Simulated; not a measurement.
**LuAl2Ge2: what a change of kpoints.mp_grid.shift, scf.occupations.width, scf.occupations.method does**

Level of theory: PBE, no spin polarisation, scalar-relativistic; plane waves to 420 eV (PAW set soft_2), k-mesh 9×9×6. These are the settings of the reference run.

Cell:

```
Lu Al Ge
1.0
     4.27937    0.00000    0.00000
    -2.13969    3.70604    0.00000
     0.00000    0.00000    6.44088
Lu Al Ge
1 2 2
Direct
  0.00000 0.00000 0.00000
  0.33333 0.66667 0.65067
  0.66667 0.33333 0.34933
  0.33333 0.66667 0.25148
  0.66667 0.33333 0.74852
```

The reference run of this cell is solved again as a single point with these keys changed:

| key | reference run | changed run |
| --- | --- | --- |
| kpoints.mp_grid.shift | not typed | [0.5, 0.5, 0.5] |
| scf.occupations.width | 0.05 | not typed |
| scf.occupations.method | gaussian | tetrahedron |

**Question.** How does the changed run end?

**Answer.** 

| quantity | reference run | changed run |
| --- | --- | --- |
| energy, changed less reference (meV an atom) | 0 | -1.3 |
| pressure (GPa) | 0.0 | 0.1 |
| largest force (eV/Å) | 0.00 | 0.01 |
| gap on the mesh (eV) | 0.00 | 0.00 |

The energy moves by 1.3 meV an atom (0.01 eV for the cell). It took 9 iterations from the trained starting density.

Caveats: a single point, atoms not relaxed again; the program warns that forces and stress by tetrahedra needn't match the slope of the energy.

Of two timed runs behind this (inputs of 5 atoms), the shorter took 4.9 s of wall time and the longer 17 s, on 8 threads of Arm Neoverse V2. For example: PBE cell relaxation, 17 s. Launch command: `dft run input.yaml --threads 8 --pin off --max-ram 14336MiB --backend cpu --events-out ev --progress --plain --runs-dir out`. The hosts were shared, and the program was a development build.
